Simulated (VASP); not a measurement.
Set up this calculation in VASP 6.6.1, as the native input.

* Task: single point
* Functional: LDA
* Potentials or basis: VASP PAW PBE potentials, release 64 (Cs_sv, Eu, Cl)
* Cutoff: 520 eV
* k mesh: 4 × 4 × 4
* Occupations: gaussian, width 0.05 eV
* Spin: collinear spin, typed start
* Starting moments: [0.0, 7.0, 0.0, 0.0, 0.0] μB
* Hubbard terms: Eu f U = 5.0 eV
* Dipole correction: no
* Further INCAR settings: ALGO = Normal; EDIFF = 1e-07; NBANDS = 36

The structure of CsEuCl3 lies in POSCAR:

```
CsEuCl3
1.0
    5.5880004700      0.0000000000      0.0000000000
    0.0000000000      5.5880004700      0.0000000000
    0.0000000000      0.0000000000      5.6190004700
Cs Eu Cl
1 1 3
Direct
    0.0000000000      0.0000000000      0.0000000000
    0.5000000000      0.5000000000      0.5120000000
    0.5000000000      0.5000000000      0.9740000000
    0.0000000000      0.5000000000      0.5000000000
    0.5000000000      0.0000000000      0.5000000000
```

Measurements of this composition are mostly on another form, of space group No. 127.

One way to write it, as run:

INCAR

```
SYSTEM = CsEuCl3
PREC = Accurate
ENCUT = 520
EDIFF = 1E-7
ISMEAR = 0
SIGMA = 0.05
LREAL = .False.
LASPH = .True.
NELM = 150
ALGO = Normal
ISIF = 2
LWAVE = .False.
LCHARG = .False.
ISPIN = 2
MAGMOM = 0 7 0 0 0
LORBIT = 11
LMAXMIX = 6
LDAU = .True.
LDAUTYPE = 2
LDAUL = -1 3 -1
LDAUU = 0 5 0
LDAUJ = 0 0 0
LDAUPRINT = 1
GGA = CA
NBANDS = 36
```

KPOINTS

```
Automatic mesh
0
Gamma
  4 4 4
  0 0 0
```

Potentials or basis: VASP PAW PBE potentials, release 64 (Cs_sv, Eu, Cl).

Run with:

```sh
$ cat potpaw_PBE.64/Cs_sv/POTCAR potpaw_PBE.64/Eu/POTCAR potpaw_PBE.64/Cl/POTCAR > POTCAR
$ mpirun -np 1 vasp_std > vasp.out
```

Results of the run:

```json
{
 "Pressure": "-1.2 GPa",
 "Largest force": "1.180 eV/Å",
 "Band gap on the k mesh": "1.76 eV, direct",
 "Net moment": "7.00 μB per cell",
 "Site moments": "Cs +0.00; Eu +6.74; Cl -0.02 μB",
 "Valence electrons inside the program's atomic spheres": "Cs 6.56; Eu 14.87; Cl 5.09"
}
```

Caveat: the PAW data sets were made with another functional, which shifts forces and pressure a little; spin-orbit coupling is left out, which moves the levels of the heavy elements; a cell with one magnetic atom can't hold antiferromagnetic order, which such compounds often take.

Wall time 5.2 min on 1 thread of Intel(R) Xeon(R) 6975P-C (Granite Rapids), on a shared host, peak memory 0.34 GiB.
